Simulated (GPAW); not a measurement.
Here is a GPAW 26.7.0 calculation.

The input run.py:

```python
from ase import Atoms
from ase.eos import EquationOfState
from ase.io import Trajectory
from ase.units import GPa
from gpaw import GPAW, PW

atoms = Atoms(['W', 'B', 'B'],
              cell=[[3.02, 0.0, 0.0],
                    [-1.51, 2.6153967194, 0.0],
                    [0.0, 0.0, 3.05]],
              scaled_positions=[[0.0, 0.0, 0.0],
                                [0.6666666667, 0.3333333333, 0.5],
                                [0.3333333333, 0.6666666667, 0.5]],
              pbc=True)

traj = Trajectory('eos.traj', 'w')
volumes, energies = [], []
for x in [0.94, 0.96, 0.98, 1.0, 1.02, 1.04, 1.06]:
    a = atoms.copy()
    a.set_cell(atoms.cell * x**(1 / 3), scale_atoms=True)
    calc = GPAW(mode=PW(800),
                xc='PBE',
                kpts={'size': (10, 10, 9), 'gamma': True},
                occupations={'name': 'fermi-dirac', 'width': 0.05},
                nbands=21,
                convergence={'density': 1e-05, 'energy': 1e-05},
                maxiter=150,
                txt=f'eos-{x:.2f}.txt')
    a.calc = calc
    energies.append(a.get_potential_energy(force_consistent=True))
    volumes.append(a.get_volume())
    p = -a.get_stress()[:3].mean() / GPa
    calc.write(f'eos-{x:.2f}.gpw')
    traj.write(a)
    print(f'{x:.2f} {volumes[-1]:10.4f} A^3 {energies[-1]:14.6f} eV {p:9.3f} GPa', flush=True)

v0, e0, B = EquationOfState(volumes, energies, eos='birchmurnaghan').fit()
print(f'V0 = {v0:.4f} A^3, E0 = {e0:.6f} eV, B0 = {B / GPa:.2f} GPa')
```

Potentials or basis: GPAW PAW data sets (gpaw-data 1.2.1), pw.

Run with:

```console
$ OMP_NUM_THREADS=1 python run.py
```

Estimate the bulk modulus at fixed shape and positions.

333 GPa (rough).

Predict the equilibrium volume.

8.82 Å³/atom (rough: see the caveat).

Energy against volume, from the lowest point:
```tsv
volume (Å³/atom)	energy (meV/atom)
7.548	234.46
7.709	169.69
7.870	116.50
8.030	73.85
8.191	40.77
8.351	16.41
8.512	0.00
```

Caveat: the minimum lies near or beyond the end of the volumes run; the cell was scaled at fixed shape and fractional positions, which overstates the stiffness of a crystal with free parameters, most of all of layers and chains. Spin-orbit coupling is left out, which matters for the levels of W.

Time and hardware: the PBE equation of state behind this (3 atoms in its input) took 14 min of wall time on one thread of Intel Xeon at 2.5 GHz (Skylake/Cascade Lake). The host was shared with other jobs, which can slow a run.
